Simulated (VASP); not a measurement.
# BaNi2As2 (I4/mmm) in VASP: single point with PBEsol

Aim: the single point of BaNi2As2 with PBEsol.

Program: VASP 6.6.1. These are calculated values, not measurements. Logs are shortened: lines on timing, memory, paths and dates and some standing lists are left out, and cuts for length are marked.

## (1) The structure

It takes space group I4/mmm (No. 139, tetragonal). Conventional cell: a = 4.057 Å, b = 4.057 Å, c = 11.706 Å, α = 90.00°, β = 90.00°, γ = 90.00°. Ba (site symmetry 4/mmm) has 8 As at 3.38 Å and 8 Ni at 3.56 Å as nearest neighbours. Around Ni (site symmetry -4m2) lie 4 As at 2.33 Å. Around As (site symmetry 4mm) lie 4 Ni at 2.33 Å.

The cell is a database's computed one.

## (2) Single point, PBEsol

File INCAR:

```
  PREC = Accurate
  ENCUT = 520
  EDIFF = 1E-6
  ISMEAR = 0
  SIGMA = 0.1
  LREAL = False
  LASPH = True
  NELM = 100
  ALGO = Fast
  ISIF = 2
  LWAVE = False
  LCHARG = False
  GGA = PS
  NBANDS = 28
```

File KPOINTS:

```
Automatic mesh
0
Gamma
  12 12 12
```

File POSCAR:

```
BaNi2As2
1.0
   -2.0283155209      2.0283155209      5.8529685560
    2.0283155209     -2.0283155209      5.8529685560
    2.0283155209      2.0283155209     -5.8529685560
Ba Ni As
1 2 2
Direct
    0.0000000000      0.0000000000      0.0000000000
    0.7500000000      0.2500000000      0.5000000000
    0.2500000000      0.7500000000      0.5000000000
    0.3478330593      0.3478330593      0.0000000000
    0.6521669407      0.6521669407      0.0000000000
```

Potentials or basis: VASP PAW PBE potentials, release 64 (Ba_sv, Ni, As).

Command:

```
$ cat potpaw_PBE.64/Ba_sv/POTCAR potpaw_PBE.64/Ni/POTCAR potpaw_PBE.64/As/POTCAR > POTCAR
$ mpirun -np 1 vasp_std > vasp.out
```

OUTCAR:

```text
PREC = Accurate
   ENCUT = 520
   EDIFF = 1E-6
   ISMEAR = 0
   LREAL = False
   LASPH = True
   NELM = 100
   ISIF = 2
   GGA = PS

 ion  position               nearest neighbor table
   1  0.000  0.000  0.000-   5 3.38   5 3.38   5 3.38   4 3.38   5 3.38   4 3.38   4 3.38   4 3.38
                             2 3.56   3 3.56   2 3.56   3 3.56   2 3.56   2 3.56   3 3.56   3 3.56
   2  0.750  0.250  0.500-   4 2.33   5 2.33   4 2.33   5 2.33   3 2.87   3 2.87   3 2.87   3 2.87
                             1 3.56   1 3.56   1 3.56   1 3.56
   3  0.250  0.750  0.500-   4 2.33   5 2.33   4 2.33   5 2.33   2 2.87   2 2.87   2 2.87   2 2.87
                             1 3.56   1 3.56   1 3.56   1 3.56
   4  0.348  0.348  0.000-   2 2.33   3 2.33   3 2.33   2 2.33   1 3.38   1 3.38   1 3.38   1 3.38

   5  0.652  0.652  0.000-   3 2.33   2 2.33   2 2.33   3 2.33   1 3.38   1 3.38   1 3.38   1 3.38

  LATTYP: Found a body centered tetragonal cell.
 ALAT       =     4.0566310418
 C/A-ratio  =     2.8856302166

  Lattice vectors:

 A1 = (  -2.0283155209,   2.0283155209,   5.8529685560)
 A2 = (   2.0283155209,  -2.0283155209,   5.8529685560)
 A3 = (   2.0283155209,   2.0283155209,  -5.8529685560)

Analysis of symmetry for initial positions (statically):
=====================================================================
 Subroutine PRICEL returns:
 Original cell was already a primitive cell.

 Routine SETGRP: Setting up the symmetry group for a
 body centered tetragonal supercell.

 Subroutine GETGRP returns: Found 16 space group operations
 (whereof 16 operations were pure point group operations)
 out of a pool of 16 trial point group operations.

The static configuration has the point symmetry D_4h.

Analysis of symmetry for dynamics (positions and initial velocities):
=====================================================================
 Subroutine PRICEL returns:
 Original cell was already a primitive cell.

 Routine SETGRP: Setting up the symmetry group for a
 body centered tetragonal supercell.

 Subroutine GETGRP returns: Found 16 space group operations
 (whereof 16 operations were pure point group operations)
 out of a pool of 16 trial point group operations.

The dynamic configuration has the point symmetry D_4h.

 Subroutine INISYM returns: Found 16 space group operations
 (whereof 16 operations are pure point group operations),
 and found     1 'primitive' translations

----------------------------------------------------------------------------------------

                                     Primitive cell

  volume of cell :      96.3179

  direct lattice vectors                    reciprocal lattice vectors
    -2.028315521  2.028315521  5.852968556     0.000000000  0.246509971  0.085426736
     2.028315521 -2.028315521  5.852968556     0.246509971  0.000000000  0.085426736
     2.028315521  2.028315521 -5.852968556     0.246509971  0.246509971  0.000000000

  length of vectors
     6.518080133  6.518080133  6.518080133     0.260892493  0.260892493  0.348617744

  position of ions in fractional coordinates (direct lattice)
     0.000000000  0.000000000  0.000000000
     0.750000000  0.250000000  0.500000000
     0.250000000  0.750000000  0.500000000
     0.347833059  0.347833059  0.000000000
     0.652166941  0.652166941  0.000000000

  ion indices of the primitive-cell ions
   primitive index   ion index
                 1           1
                 2           2
                 3           3
                 4           4
                 5           5

----------------------------------------------------------------------------------------

 KPOINTS: Automatic mesh

Automatic generation of k-mesh.
 Grid dimensions read from file:
 generate k-points for:   12   12   12

 Generating k-lattice:

  Cartesian coordinates                     Fractional coordinates (reciprocal lattice)
     0.000000000  0.020542498  0.007118895     0.083333333  0.000000000 -0.000000000
     0.020542498  0.000000000  0.007118895     0.000000000  0.083333333 -0.000000000
     0.020542498  0.020542498  0.000000000     0.000000000  0.000000000  0.083333333

  Length of vectors
     0.021741041  0.021741041  0.029051479

  Shift w.r.t. Gamma in fractional coordinates (k-lattice)
     0.000000000  0.000000000  0.000000000

 Subroutine IBZKPT returns following result:
 ===========================================

 Found    163 irreducible k-points:

 Following reciprocal coordinates:
            Coordinates               Weight
  0.000000  0.000000  0.000000      1.000000
  0.083333  0.000000 -0.000000      8.000000
  0.166667  0.000000  0.000000      8.000000
  0.250000  0.000000  0.000000      8.000000
  0.333333  0.000000  0.000000      8.000000
  0.416667  0.000000 -0.000000      8.000000
[... 16 lines left out ...]
  0.500000  0.166667 -0.000000     16.000000
 -0.416667  0.166667  0.000000     16.000000
 [... further k-points ...]
   k-points           NKPTS =    163   k-points in BZ     NKDIM =    163   number of bands    NBANDS=     28
   number of dos      NEDOS =    301   number of ions     NIONS =      5
   total plane-waves  NPLWV = 110592
   dimension x,y,z NGX =    48 NGY =   48 NGZ =   48
   dimension x,y,z NGXF=    96 NGYF=   96 NGZF=   96
   ions per type =               1   2   2
   NGX,Y,Z   is equivalent  to a cutoff of  12.24, 12.24, 12.24 a.u.
   NGXF,Y,Z  is equivalent  to a cutoff of  24.49, 24.49, 24.49 a.u.
 SYSTEM =  unknown system
   PREC   = accura    normal or accurate (medium, high low for compatibility)
   ISTART =      0    job   : 0-new  1-cont  2-samecut
   ICHARG =      2    charge: 1-file 2-atom 10-const
   ISPIN  =      1    spin polarized calculation?
   LNONCOLLINEAR =      F non collinear calculations
   LSORBIT =      F    spin-orbit coupling
   LASPH  =      T    aspherical Exc in radial PAW
   ENCUT  =  520.0 eV  38.22 Ry    6.18 a.u.  12.12 12.12 12.12*2*pi/ulx,y,z
   NELM   =    100;   NELMIN=  2; NELMDL= -5     # of ELM steps
   EDIFF  = 0.1E-05   stopping-criterion for ELM
   LREAL  =      F    real-space projection
   EDIFFG = 0.1E-04   stopping-criterion for IOM
   NSW    =      0    number of steps for IOM
   IBRION =     -1    ionic relax: 0-MD 1-quasi-New 2-CG
   NFREE  =      0    steps in history (QN), initial steepest desc. (CG)
   ISIF   =      2    stress and relaxation
   ISYM   =      2    0-nonsym 1-usesym 2-fastsym
   POTIM  = 0.5000    time-step for ionic-motion
   TEBEG  =    0.0;   TEEND  =   0.0 temperature during run
   PSTRESS=    0.0 pullay stress
   NELECT =      40.0000    total number of electrons
   NUPDOWN=      -1.0000    fix difference up-down
   EMIN   =  10.00;   EMAX   =-10.00  energy-range for DOS
   EFERMI =   0.00;   METHOD = LEGACY
   ISMEAR =     0;   SIGMA  =   0.10  broadening in eV -4-tet -1-fermi 0-gaus
   EFERMI_NEDOS =   21; number of points for ismear=-14 and -15
   IALGO  =     68    algorithm
   IMIX   =      4    mixing-type and parameters
     AMIX     =   0.40;   BMIX     =  1.00
     AMIX_MAG =   1.60;   BMIX_MAG =  1.00
  volume/ion in A,a.u.               =      19.26       130.00
  Fermi-wavevector in a.u.,A,eV,Ry     =   1.221403  2.308118 20.297525  1.491826
  Thomas-Fermi vector in A             =   2.356587
   LORBIT       =      0    0 simple, 1 ext, 2 COOP (PROOUT), +10 PAW based schemes
   GGA     = PS    functional components
   LHFCALC =     F    Hartree Fock is set to
   AEXX    =    0.0000 exact exchange contribution
   IVDW    =     0    specifies the selected vdW correction
   LEPSILON=     F    determine dielectric tensor
   LRPA    =     F    only Hartree local field effects (RPA)
 non-spin polarized calculation
 RMM-DIIS sequential band-by-band and
 Gauss-broadening in eV      SIGMA  =   0.10
  energy-cutoff  :      520.00
  volume of cell :       96.32
 maximum number of plane-waves:      2620
   NGX = 25   NGY = 25   NGZ = 25

 number of electron      40.0000004 magnetization

 Free energy of the ion-electron system (eV)
  ---------------------------------------------------
  ext. energy  EPLUGINS =         0.00000000
  ---------------------------------------------------
  free energy    TOTEN  =       -28.04963842 eV

  energy without entropy =      -28.03147631  energy(sigma->0) =      -28.04055736

 E-fermi :   5.8064     XC(G=0): -10.8186

 val. band max:        5.8042468524   @ k =   0.5000   0.0833   0.0000
 cond. band min:       5.8140980013   @ k =   0.2500   0.1667  -0.0000
 fundamental gap:      0.0098511489
 Fermi energy:         5.8063704908

 k-point     1 :       0.0000    0.0000    0.0000
  band No.  band energies     occupation
      1     -21.8499      2.00000
      2      -7.4448      2.00000
      3      -6.9089      2.00000
      4      -6.9089      2.00000
      5      -6.8240      2.00000
      6      -4.5244      2.00000
[... 20 lines left out ...]
     27      10.4335      0.00000
     28      10.8308      0.00000

 k-point     2 :       0.0833    0.0000   -0.0000
  band No.  band energies     occupation
      1     -21.8462      2.00000
      2      -7.4456      2.00000
      3      -7.1209      2.00000
      4      -6.9028      2.00000
      5      -6.5849      2.00000
      6      -4.5672      2.00000
[... 20 lines left out ...]
     27      10.6789      0.00000
     28      10.9123      0.00000

 k-point     3 :       0.1667    0.0000    0.0000
  band No.  band energies     occupation
      1     -21.8362      2.00000
      2      -7.4778      2.00000
      3      -7.3112      2.00000
      4      -6.8860      2.00000
      5      -6.2798      2.00000
      6      -4.6856      2.00000
[... 20 lines left out ...]
     27      10.8367      0.00000
     28      10.9789      0.00000

 k-point     4 :       0.2500    0.0000    0.0000
  band No.  band energies     occupation
      1     -21.8225      2.00000
      2      -7.6462      2.00000
      3      -7.3220      2.00000
      4      -6.8628      2.00000
      5      -5.9625      2.00000
      6      -4.8505      2.00000
[... 20 lines left out ...]
     27      10.7452      0.00000
     28      10.9298      0.00000

 k-point     5 :       0.3333    0.0000    0.0000
  band No.  band energies     occupation
      1     -21.8087      2.00000
      2      -7.8276      2.00000
      3      -7.2574      2.00000
      4      -6.8393      2.00000
      5      -5.6880      2.00000
      6      -5.0062      2.00000
[... 20 lines left out ...]
     27      10.7605      0.00000
     28      10.8747      0.00000

 k-point     6 :       0.4167    0.0000   -0.0000
  band No.  band energies     occupation
      1     -21.7986      2.00000
      2      -7.9519      2.00000
      3      -7.1873      2.00000
      4      -6.8220      2.00000
      5      -5.5498      2.00000
      6      -5.0670      2.00000
[... 463 lines left out ...]
      5      -5.5845      2.00000
      6      -4.9500      2.00000
[... 20 lines left out ...]
     27      10.8777      0.00000
     28      11.3720      0.00000

 k-point    22 :       0.4167    0.1667   -0.0000
  band No.  band energies     occupation
      1     -21.7861      2.00000
      2      -7.8424      2.00000
      3      -7.1744      2.00000
      4      -7.0169      2.00000
      5      -5.4806      2.00000
      6      -5.0216      2.00000
[... 20 lines left out ...]
     27      10.7318      0.00000
     28      11.4792      0.00000

 k-point    23 :       0.5000    0.1667   -0.0000
  band No.  band energies     occupation
      1     -21.7825      2.00000
      2      -7.8913      2.00000
      3      -7.1222      2.00000
      4      -7.0051      2.00000
      5      -5.4051      2.00000
      6      -5.1076      2.00000
[... 20 lines left out ...]
     27      10.8331      0.00000
     28      11.7949      0.00000

 k-point    24 :      -0.4167    0.1667    0.0000
  band No.  band energies     occupation
      1     -21.7862      2.00000
      2      -7.8573      2.00000
      3      -7.1246      2.00000
      4      -7.0186      2.00000
      5      -5.4144      2.00000
      6      -5.1381      2.00000
[... 20 lines left out ...]
     27      10.8842      0.00000
     28      11.4839      0.00000

 [... further k-points ...]

------------------------ aborting loop because EDIFF is reached ----------------------------------------

  FORCE on cell =-STRESS in cart. coord.  units (eV):
  Direction    XX          YY          ZZ          XY          YZ          ZX
  --------------------------------------------------------------------------------------
  -------------------------------------------------------------------------------------
  Total        0.5673145      0.5673145      0.3577283      0.0000000     -0.0000000      0.0000000
  in kB        9.4368543      9.4368543      5.9505445      0.0000000     -0.0000000      0.0000000
  external PRESSURE =       8.2747510 kB  Pullay stress =       0.0000000 kB

 VOLUME and BASIS-vectors are now :
 -----------------------------------------------------------------------------
  energy-cutoff  :      520.00
  volume of cell :       96.32
      direct lattice vectors                 reciprocal lattice vectors
    -2.028315521  2.028315521  5.852968556     0.000000000  0.246509971  0.085426736
     2.028315521 -2.028315521  5.852968556     0.246509971  0.000000000  0.085426736
     2.028315521  2.028315521 -5.852968556     0.246509971  0.246509971  0.000000000

 POSITION                                       TOTAL-FORCE (eV/Angst)
 -----------------------------------------------------------------------------------
      0.00000      0.00000      0.00000        -0.000000     -0.000000      0.000000
     -0.00000      2.02832      2.92648        -0.000000     -0.000000      0.000000
      2.02832     -0.00000      2.92648        -0.000000     -0.000000      0.000000
      0.00000      0.00000      4.07171        -0.000000     -0.000000     -0.013686
      0.00000      0.00000      7.63423         0.000000      0.000000      0.013686
 -----------------------------------------------------------------------------------
    total drift:                                0.000000      0.000000      0.000000

  FREE ENERGIE OF THE ION-ELECTRON SYSTEM (eV)
  ---------------------------------------------------
  free  energy   TOTEN  =       -28.0496384156 eV

  energy  without entropy=      -28.0314763133  energy(sigma->0) =      -28.04055736
```

It took 14 min on 1 thread of AMD EPYC 9R45 (Zen 5), shared host; peak memory 0.63 GiB.

What came out:

| Quantity | Value |
| --- | --- |
| Free energy | -28.0496 eV |
| Pressure | 0.8 GPa |
| Largest force | 0.014 eV/Å |
| Band gap on the k mesh | none (metal or under the smearing width) |

Forces in eV/Å, atoms in the order of the input:
```
Ba   0.000  0.000  0.000
Ni   0.000  0.000  0.000
Ni   0.000  0.000  0.000
As   0.000  0.000 -0.014
As   0.000  0.000  0.014
```

Caveat: the PAW data sets were made with another functional, which shifts forces and pressure a little.
